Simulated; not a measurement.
Input, command and steps of a relaxation.

```yaml
crystal:
  lattice:
    - [5.6777465428, 0.0, 0.0692465772]
    - [0.0, 5.6264371941, 0.0]
    - [0.0679087754, 0.0, 5.8052278173]
  atoms:
    - { symbol: H, position: [0.9242035398, 0.3641196955, 0.8046548688] }
    - { symbol: H, position: [1.0929416587, 0.6329357915, 0.7882690058] }
    - { symbol: H, position: [1.2242074132, 0.364350533, 0.8935660045] }
    - { symbol: H, position: [0.8283037245, 0.6306084634, 1.12318009] }
    - { symbol: H, position: [0.9513655827, 0.3788093471, 1.2218961973] }
    - { symbol: H, position: [1.1045834327, 0.6300273351, 1.2105547984] }
    - { symbol: Pb, position: [0.4788433672, 0.0, 0.4931775814] }
    - { symbol: C, position: [1.0621556555, 0.4686398081, 0.884985675] }
    - { symbol: "N", position: [0.9823066554, 0.5305090262, 1.1233482433] }
    - { symbol: Cl, position: [0.4331136725, 0.0, 0.986140345] }
    - { symbol: Cl, position: [0.423671653, 0.5, 0.5350369304] }
    - { symbol: Cl, position: [0.9726596448, 0.0, 0.43058226] }
basis:
  ecutwfc: 420
kpoints:
  mp_grid: { grid: [4, 4, 4] }
hamiltonian:
  xc: pbe
  dispersion: d3bj
scf:
  occupations: { method: gaussian, width: 0.02 }
output:
  forces: true
  stress: true
  eigenvalues: true
  write_density: true
  write_potential: true
  elf: true
  volumetric_format: npy
relax:
  adjacent_minimum: "off"
  f_tol: 0.04
  max_steps: 70
  cell: { stress_tol: 0.2 }
```

```bash
dft run input.yaml --threads 2 --pin off --max-ram 5120MiB --backend cpu --events-out ev --progress --plain --runs-dir out
```

Method: DFT PBE+D3(BJ), scalar-relativistic, plane waves, PAW.

Of 9 frames 9 are shown, positions in Å and forces in eV/Å; the SCF threshold varies from step to step. Steps run on the plane waves of an earlier cell, with a Pulay correction in the pressure. The basis is chosen afresh for the last frame, the zero of the energies, and can be on the way; energy and pressure step there, also at an unchanged geometry.

```xyz
12
Lattice="5.6777 0.0000 0.0692 0.0000 5.6264 0.0000 0.0679 0.0000 5.8052" Properties=species:S:1:pos:R:3:forces:R:3 pbc="T T T" step=1 free_energy_over_end_meV_per_atom=43.63 pressure_GPa=0.62
H     5.3020    2.0487    4.7352   -0.0260   -0.0360    0.0010
H     6.2590    3.5612    4.6518   -0.1090   -0.0900    0.2280
H     7.0114    2.0500    5.2721   -0.2320    0.1420    0.1480
H     4.7792    3.5481    6.5777    0.3390   -0.2220    0.0720
H     5.4846    2.1313    7.1593    0.0240    0.0250   -0.0410
H     6.3538    3.5448    7.1040   -0.0120    0.0100   -0.1060
Pb    2.7522    0.0000    2.8962   -0.1040    0.0520    0.0650
C     6.0907    2.6368    5.2111   -0.2400    0.1420    0.1400
N     5.6536    2.9849    6.5893   -0.6040   -0.0070    0.2750
Cl    2.5261    0.0000    5.7548    0.2950   -0.2490    0.1080
Cl    2.4418    2.8132    3.1353    0.6900    0.0470   -0.8960
Cl    5.5518    0.0000    2.5670   -0.0220    0.1860    0.0050
12
Lattice="5.7113 0.0049 0.0191 0.0045 5.6383 0.0270 0.0169 0.0279 5.8205" Properties=species:S:1:pos:R:3:forces:R:3 pbc="T T T" step=2 free_energy_over_end_meV_per_atom=22.73 pressure_GPa=0.12
H     5.2755    2.0823    4.7187   -0.0400    0.0070    0.0340
H     6.2304    3.5994    4.6522   -0.0760    0.0310    0.0730
H     6.9767    2.0976    5.2668   -0.0930    0.0510    0.1010
H     4.7432    3.5794    6.5810    0.0380   -0.0950    0.0370
H     5.4523    2.1658    7.1542   -0.0100   -0.0680    0.0320
H     6.3159    3.5857    7.0866   -0.0040   -0.0380   -0.0470
Pb    2.7360    0.0272    2.8901   -0.0620    0.0290    0.0330
C     6.0523    2.6769    5.2063   -0.0580    0.0180   -0.0170
N     5.6106    3.0192    6.5855   -0.1850    0.0630    0.0860
Cl    2.5478   -0.0125    5.7630    0.2230   -0.1930    0.0870
Cl    2.5486    2.8451    2.9776    0.2620    0.0460   -0.4090
Cl    5.5530    0.0502    2.5284    0.0040    0.1490   -0.0110
12
Lattice="5.6891 0.0280 -0.0361 0.0265 5.6781 0.1035 -0.0391 0.1071 5.7636" Properties=species:S:1:pos:R:3:forces:R:3 pbc="T T T" step=3 free_energy_over_end_meV_per_atom=9.46 pressure_GPa=0.08
H     5.1943    2.2015    4.6435   -0.0270    0.0340    0.0110
H     6.1504    3.7242    4.5997   -0.0580    0.0370   -0.0120
H     6.8855    2.2193    5.2224   -0.0450    0.0320    0.0540
H     4.6275    3.6818    6.5123   -0.2510    0.0540   -0.0180
H     5.3493    2.2803    7.0832   -0.0210   -0.1520    0.1070
H     6.1970    3.7134    7.0126    0.0280   -0.0740    0.0230
Pb    2.7056    0.1125    2.8757   -0.0320   -0.0130   -0.0070
C     5.9614    2.7983    5.1437   -0.0120   -0.0470    0.0240
N     5.4968    3.1358    6.5176    0.1450    0.1490   -0.0330
Cl    2.6128   -0.0110    5.7328    0.1300   -0.1100    0.0230
Cl    2.6195    2.9498    2.7944    0.1050    0.0120   -0.1750
Cl    5.5210    0.1634    2.4415    0.0380    0.0780    0.0030
12
Lattice="5.6339 0.1221 -0.1346 0.1183 5.6373 0.2165 -0.1401 0.2248 5.7263" Properties=species:S:1:pos:R:3:forces:R:3 pbc="T T T" step=4 free_energy_over_end_meV_per_atom=3.19 pressure_GPa=0.22
H     5.0243    2.4713    4.5623    0.0330   -0.0150    0.0500
H     5.9888    3.9774    4.5493    0.0300   -0.0700    0.0650
H     6.7184    2.4436    5.1521   -0.0390    0.0660    0.0360
H     4.4118    3.8688    6.4395    0.1600   -0.0720    0.0000
H     5.2002    2.4820    7.0187   -0.0090    0.1780   -0.0840
H     6.0010    3.9479    6.9682   -0.0820   -0.0670   -0.0530
Pb    2.7393    0.1094    2.7747   -0.0310    0.0430    0.0600
C     5.8029    3.0389    5.0820   -0.1310    0.0830    0.0030
N     5.3186    3.3585    6.4586   -0.0530   -0.0710   -0.0060
Cl    2.6492    0.0605    5.6272    0.0940   -0.0690   -0.0180
Cl    2.6913    2.9299    2.6427   -0.0170   -0.0420   -0.0070
Cl    5.5503    0.3182    2.3878    0.0450    0.0350   -0.0470
12
Lattice="5.6801 0.1698 -0.1686 0.1657 5.6626 0.2073 -0.1745 0.2159 5.7446" Properties=species:S:1:pos:R:3:forces:R:3 pbc="T T T" step=5 free_energy_over_end_meV_per_atom=1.26 pressure_GPa=0.06
H     5.0486    2.5231    4.5533    0.0190    0.0380   -0.0250
H     6.0399    4.0301    4.5418   -0.0530   -0.0270    0.0210
H     6.7248    2.5065    5.1893    0.0020    0.0030   -0.0820
H     4.4317    3.9766    6.3877   -0.0760    0.1210   -0.0190
H     5.1397    2.5694    6.9980    0.0830    0.0500   -0.0770
H     6.0000    3.9973    6.9647   -0.0120   -0.0260    0.0000
Pb    2.7839    0.1088    2.7661   -0.0220    0.0320    0.0160
C     5.8147    3.1026    5.0762    0.1070   -0.1210    0.1630
N     5.3131    3.4323    6.4389   -0.0290   -0.0610    0.0110
Cl    2.7922   -0.0426    5.6126   -0.0200    0.0340   -0.0610
Cl    2.7056    2.9262    2.6104   -0.0240   -0.0310    0.0340
Cl    5.6387    0.3964    2.3192    0.0250   -0.0120    0.0200
12
Lattice="5.6929 0.1689 -0.1637 0.1650 5.6698 0.1886 -0.1695 0.1966 5.7580" Properties=species:S:1:pos:R:3:forces:R:3 pbc="T T T" step=6 free_energy_over_end_meV_per_atom=0.92 pressure_GPa=-0.08
H     5.0797    2.4895    4.5678    0.0100    0.0170   -0.0160
H     6.0642    3.9958    4.5549   -0.0240   -0.0090   -0.0090
H     6.7555    2.4772    5.2051   -0.0120    0.0060   -0.0320
H     4.4570    3.9661    6.3881   -0.0250    0.0510   -0.0170
H     5.1540    2.5534    7.0091    0.0410    0.0210   -0.0330
H     6.0210    3.9740    6.9756    0.0050   -0.0130    0.0130
Pb    2.7800    0.1184    2.7637   -0.0170    0.0150    0.0120
C     5.8433    3.0701    5.0926    0.0690   -0.0590    0.0760
N     5.3336    3.4120    6.4481   -0.0700   -0.0100    0.0130
Cl    2.7877   -0.0355    5.6049    0.0170   -0.0070   -0.0210
Cl    2.6947    2.9337    2.6254   -0.0070   -0.0050    0.0050
Cl    5.6454    0.3920    2.3310    0.0120   -0.0080    0.0110
12
Lattice="5.6971 0.1920 -0.1770 0.1880 5.6660 0.1828 -0.1831 0.1908 5.7621" Properties=species:S:1:pos:R:3:forces:R:3 pbc="T T T" step=7 free_energy_over_end_meV_per_atom=0.68 pressure_GPa=-0.05
H     5.1012    2.4946    4.5573    0.0010   -0.0080   -0.0030
H     6.0823    3.9964    4.5543    0.0070    0.0040   -0.0220
H     6.7669    2.4820    5.2187   -0.0060    0.0000    0.0180
H     4.4495    3.9954    6.3526    0.0100    0.0100   -0.0190
H     5.1256    2.5758    6.9967    0.0070    0.0160   -0.0120
H     6.0018    3.9871    6.9753    0.0150    0.0040    0.0160
Pb    2.7738    0.1375    2.7447   -0.0040   -0.0020    0.0080
C     5.8564    3.0740    5.0948    0.0040    0.0230    0.0030
N     5.3197    3.4302    6.4360   -0.0290   -0.0490    0.0090
Cl    2.8020   -0.0252    5.5731    0.0030    0.0010   -0.0020
Cl    2.6899    2.9441    2.6118   -0.0070    0.0090    0.0010
Cl    5.6506    0.4196    2.3282   -0.0020   -0.0090    0.0020
12
Lattice="5.6975 0.2006 -0.1809 0.1966 5.6650 0.1783 -0.1870 0.1864 5.7546" Properties=species:S:1:pos:R:3:forces:R:3 pbc="T T T" step=8 free_energy_over_end_meV_per_atom=0.57 pressure_GPa=0.00
H     5.1305    2.4905    4.5371    0.0010   -0.0100    0.0010
H     6.1124    3.9907    4.5474    0.0060    0.0060   -0.0090
H     6.7825    2.4787    5.2314   -0.0070    0.0000    0.0170
H     4.4507    4.0082    6.3147    0.0130   -0.0120    0.0000
H     5.1003    2.5795    6.9732   -0.0110    0.0040   -0.0030
H     5.9894    3.9812    6.9711    0.0170    0.0040    0.0150
Pb    2.7556    0.1539    2.7401    0.0070   -0.0110   -0.0030
C     5.8752    3.0711    5.0881   -0.0040    0.0220   -0.0100
N     5.3124    3.4316    6.4174   -0.0180   -0.0120   -0.0140
Cl    2.8047   -0.0173    5.5570    0.0010    0.0030    0.0030
Cl    2.6739    2.9596    2.6016    0.0000    0.0060    0.0010
Cl    5.6351    0.4230    2.3244   -0.0050    0.0010    0.0020
12
Lattice="5.6975 0.2006 -0.1809 0.1966 5.6650 0.1783 -0.1870 0.1864 5.7546" Properties=species:S:1:pos:R:3:forces:R:3 pbc="T T T" step=9 free_energy_over_end_meV_per_atom=0.00 pressure_GPa=0.03
H     5.1305    2.4905    4.5371    0.0030   -0.0080    0.0010
H     6.1124    3.9907    4.5474    0.0050    0.0050   -0.0090
H     6.7825    2.4787    5.2314   -0.0050   -0.0010    0.0180
H     4.4507    4.0082    6.3147    0.0110   -0.0100   -0.0020
H     5.1003    2.5795    6.9732   -0.0090    0.0040   -0.0020
H     5.9894    3.9812    6.9711    0.0160    0.0020    0.0150
Pb    2.7556    0.1539    2.7401    0.0070   -0.0110   -0.0030
C     5.8752    3.0711    5.0881   -0.0050    0.0210   -0.0160
N     5.3124    3.4316    6.4174   -0.0170   -0.0110   -0.0090
Cl    2.8047   -0.0173    5.5570    0.0010    0.0030    0.0030
Cl    2.6739    2.9596    2.6016    0.0000    0.0070    0.0010
Cl    5.6351    0.4230    2.3244   -0.0050    0.0010    0.0020
```

Time: 2.3 min on 2 threads of Arm Neoverse V1 (shared host), peak memory 0.56 GiB.

Spin–orbit coupling is left out, which can shift energies with elements as heavy as these.